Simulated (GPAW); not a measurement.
**BN: relaxation of cell and atoms with PBEsol+D3**

Crystal: BN.

```
CELL_PARAMETERS angstrom
2.49824 0.00000 0.00000
-1.24912 2.16354 0.00000
0.00000 0.00000 6.63570
ATOMIC_POSITIONS crystal
N 0.66667 0.33333 0.25000
N 0.33333 0.66667 0.75000
B 0.66667 0.33333 0.75000
B 0.33333 0.66667 0.25000
```

```json
{"Program": "GPAW 26.7.0", "Task": "relaxation of cell and atoms", "Functional": "PBEsol", "Dispersion": "D3", "Potentials or basis": "PAW data sets generated in the run's folder for this functional", "Cutoff": "800 eV", "Basis": "pw", "k mesh": "9 × 9 × 3", "Occupations": "fermi-dirac, width 0.05 eV", "Spin": "no spin polarisation", "Maxiter": "150", "Optimizer": "BFGS", "Fmax": "0.02 eV/Å", "Max steps": "60", "Convergence": "density=1e-05 forces=0.0001"}
```

| Property | Result |
| --- | --- |
| Relaxed volume | 8.55 Å³/atom |
| Relaxed cell | a = 2.501 Å, b = 2.501 Å, c = 6.317 Å, α = 90.00°, β = 90.00°, γ = 120.00° |
| Space group after relaxing (to 0.05 Å) | P6_3/mmc (No. 194) |
| Energy gained by relaxing | -0.1 meV/atom |
| Ionic steps | 9 |
| Pressure after relaxing | 0.0 GPa |
| Band gap on the k mesh | 4.27 eV, indirect (least direct gap 4.46 eV) |
| Dispersion energy per atom | -0.078 eV |

Forces on the atoms (eV/Å):
```
N    0.000  0.000 -0.001
N    0.000  0.000  0.001
B    0.000  0.000 -0.002
B    0.000  0.000  0.002
```

The path:
| step | energy change (eV) | largest force (eV/Å) | pressure (GPa) | volume (Å³) |
| --- | --- | --- | --- | --- |
| 1 | 0.0000 | 0.0009 | 0.14 | 35.87 |
| 2 | -0.0002 | 0.0007 | 0.00 | 35.87 |
| 3 | -0.0011 | 0.0015 | -1.25 | 35.87 |
| 4 | -0.0013 | 0.0014 | -1.41 | 35.85 |
| 5 | -0.0013 | 0.0005 | -2.28 | 35.48 |
| 6 | -0.0010 | 0.0027 | -2.39 | 34.96 |
| 7 | 0.0005 | 0.0047 | -1.48 | 34.36 |
| 8 | 0.0007 | 0.0040 | -0.36 | 34.18 |
| 9 | 0.0005 | 0.0025 | 0.00 | 34.21 |

Final structure:
```yaml
crystal:
  lattice:
    - [2.50062, 0.00000, 0.00000]
    - [-1.25031, 2.16560, 0.00000]
    - [0.00000, 0.00000, 6.31703]
  atoms:
    - { symbol: N, position: [0.66667, 0.33333, 0.24989] }
    - { symbol: N, position: [0.33333, 0.66667, 0.75011] }
    - { symbol: B, position: [0.66667, 0.33333, 0.75013] }
    - { symbol: B, position: [0.33333, 0.66667, 0.24987] }
```

Levels at points of the mesh, in eV from the valence-band top:
| k point | band 5 | band 6 | band 7 | band 8 | band 9 | band 10 | band 11 | band 12 |
| --- | --- | --- | --- | --- | --- | --- | --- | --- |
| (0.00, 0.00, 0.00) | -1.29 | -1.29 | -1.23 | -1.23 | 5.43 | 10.81 | 11.53 | 11.53 |

Wall time 92 s on 1 thread of Intel(R) Xeon(R) 6975P-C (Granite Rapids) (shared host), peak memory 0.27 GiB.

Caveat: the real-space grid changes only in steps as the cell moves; an odd mesh through Γ misses points on the zone boundary, where band edges often lie.
